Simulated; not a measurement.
Runs of the program on BaH2. It takes space group P6_3/mmc (No. 194, hexagonal). The conventional cell has a = 4.462 Å, b = 4.462 Å, c = 6.055 Å, α = 90.00°, β = 90.00°, γ = 120.00°. Ba (site symmetry -6m2) has 3 H at 2.58 Å as nearest neighbours. Around H (site symmetry -3m) lie 6 Ba at 2.99 Å and 8 H at 2.99 to 3.03 Å. Around H (site symmetry -6m2) lie 3 Ba at 2.58 Å. The cell comes from a database or a generator and needn't be the stable form of this composition.

```tsv
task	level	spin	cell	k mesh	cutoff (eV)	points for each segment of the path	gap on the mesh (eV)	pressure (GPa)	relaxed volume (Å³/atom)
band structure	r2SCAN	off	as given	7 × 7 × 5	500	14	2.46	(b)	-
relaxation of cell and atoms	BLYP	off	relaxed	7 × 7 × 5	420	-	(a)	0.0	18.33
relaxation of cell and atoms	revPBE	off	relaxed	7 × 7 × 5	420	-	2.04	0.0	(c)
band structure	BLYP	off	as given	7 × 7 × 5	420	14	2.26	1.2	-
band structure	r2SCAN	SOC, no magnetisation	as given	5 × 5 × 4	500	14	2.48	-0.7	-
band structure	revPBE	off	as given	7 × 7 × 5	420	14	2.10	0.6	-
```

Alike in all rows: potentials or basis built-in PAW; smearing fermi-dirac 0.05 eV.

**Question.** Fill in the values left out.

**Answer.** (a) 2.13; (b) -0.6; (c) 17.83.

Caveats: the PAW data sets come from PBE, with cores solved anew for the run's functional, which leaves a small shift of forces and pressure; spin-orbit coupling is left out, which moves the levels of the heavy elements (some runs); the k mesh misses the band edges, so the gap on the mesh is wider than the one along the path (some runs); odd divisions of the mesh miss points on the zone boundary, where band edges often lie, so the gap on the mesh can be too wide (some runs); the plane-wave basis is chosen anew once the cell has moved, so the energies of steps on either side of that aren't comparable (some runs).

A k mesh can miss the band edges, and rows without SOC leave out spin-orbit coupling on Ba.

Runs at the PBE level aren't shown here.

Wall-clock times with 6 atoms in the input: BLYP band structure, 3.6 s; revPBE cell relaxation, 4.5 s; revPBE band structure, 5.2 s; BLYP cell relaxation, 6.9 s; r2SCAN band structure, 8.6 s; r2SCAN band structure with spin-orbit coupling, 72 s. They ran on 2 threads of Intel Xeon 6975P-C (Granite Rapids). Launch command: `dft run input.yaml --threads 2 --pin off --max-ram 5632MiB --backend cpu --events-out ev --progress --plain --runs-dir out`. This isn't a like-for-like benchmark. The hosts were shared with other jobs. The program was a development build.
